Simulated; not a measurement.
CoIr (P-6m2); total moment held at 0.6 μB.

```xyz
2
Lattice="2.6746 0.0000 0.0000 -1.3373 2.3163 0.0000 0.0000 0.0000 4.1025" Properties=species:S:1:pos:R:3 pbc="T T T"
Co    0.0000    0.0000    0.0000
Ir    1.3373    0.7721    2.0513
```

The geometry is a structure from the Materials Project, held fixed and not relaxed.

Settings: PBE, 16×16×10 k mesh, Fermi–Dirac smearing of 0.05 eV. PAW means the program on its default frozen-core files. Site moments are integrated in spheres about the atoms. Start moments (μB): Co1 0.515, Ir2 0.085.

Iteration by iteration:

```json
{"iteration": "1", "Harris–Foulkes energy less the last (meV)": "-886.531", "density residual (eV)": "1.3e+01", "M (μB)": "0.6000", "∫|m| (μB)": "0.6039"}
{"iteration": "2", "Harris–Foulkes energy less the last (meV)": "-549.177", "density residual (eV)": "6.9e+00", "M (μB)": "0.6000", "∫|m| (μB)": "0.6202"}
{"iteration": "3", "Harris–Foulkes energy less the last (meV)": "-37.235", "density residual (eV)": "5.4e-01", "M (μB)": "0.6000", "∫|m| (μB)": "0.6260"}
{"iteration": "4", "Harris–Foulkes energy less the last (meV)": "7.243", "density residual (eV)": "1.4e-02", "M (μB)": "0.6000", "∫|m| (μB)": "0.6413"}
{"iteration": "5", "Harris–Foulkes energy less the last (meV)": "2.077", "density residual (eV)": "3.5e-03", "M (μB)": "0.6000", "∫|m| (μB)": "0.6707"}
{"iteration": "6", "Harris–Foulkes energy less the last (meV)": "1.025", "density residual (eV)": "2.6e-03", "M (μB)": "0.6000", "∫|m| (μB)": "0.6873"}
{"iteration": "7", "Harris–Foulkes energy less the last (meV)": "-0.428", "density residual (eV)": "2.8e-03", "M (μB)": "0.6000", "∫|m| (μB)": "0.7206"}
{"iteration": "8", "Harris–Foulkes energy less the last (meV)": "-0.008", "density residual (eV)": "2.5e-04", "M (μB)": "0.6000", "∫|m| (μB)": "0.7284"}
{"iteration": "9", "Harris–Foulkes energy less the last (meV)": "-0.018", "density residual (eV)": "2.4e-04", "M (μB)": "0.6000", "∫|m| (μB)": "0.7333"}
{"iteration": "10", "Harris–Foulkes energy less the last (meV)": "-0.009", "density residual (eV)": "2.3e-05", "M (μB)": "0.6000", "∫|m| (μB)": "0.7341"}
{"iteration": "11", "Harris–Foulkes energy less the last (meV)": "0.000", "density residual (eV)": "3.1e-06", "M (μB)": "0.6000", "∫|m| (μB)": "0.7338"}
{"iteration": "12", "Harris–Foulkes energy less the last (meV)": "0.000", "density residual (eV)": "1.0e-07", "M (μB)": "0.6000", "∫|m| (μB)": "0.7338"}
{"iteration": "13", "Harris–Foulkes energy less the last (meV)": "0.000", "density residual (eV)": "2.6e-08", "M (μB)": "0.6000", "∫|m| (μB)": "0.7338"}
{"iteration": "14", "Harris–Foulkes energy less the last (meV)": "0.000", "density residual (eV)": "2.3e-09", "M (μB)": "0.6000", "∫|m| (μB)": "0.7338"}
```

Site moments (μB): Co1 0.66, Ir2 -0.02. Cell moment 0.60 μB.

The runs typed with the search for lower states off end where their start leads. Spin–orbit coupling is left out although heavy atoms are present. These are results for the start and cell typed. The real compound can order otherwise, in a larger cell, or not at all, since semilocal functionals at zero temperature often overstate magnetism.

Cost: the run behind this (2 atoms in its input) needed 13 s (wall time) on one thread of AMD EPYC 9R14 (Zen 4), with a peak memory of 0.52 GiB. Command: `dft run input.yaml --threads 1 --pin off --max-ram 3072MiB --backend cpu --events-out ev --progress --plain --runs-dir out`. The host was shared, so the time is rough. The program was a development build.
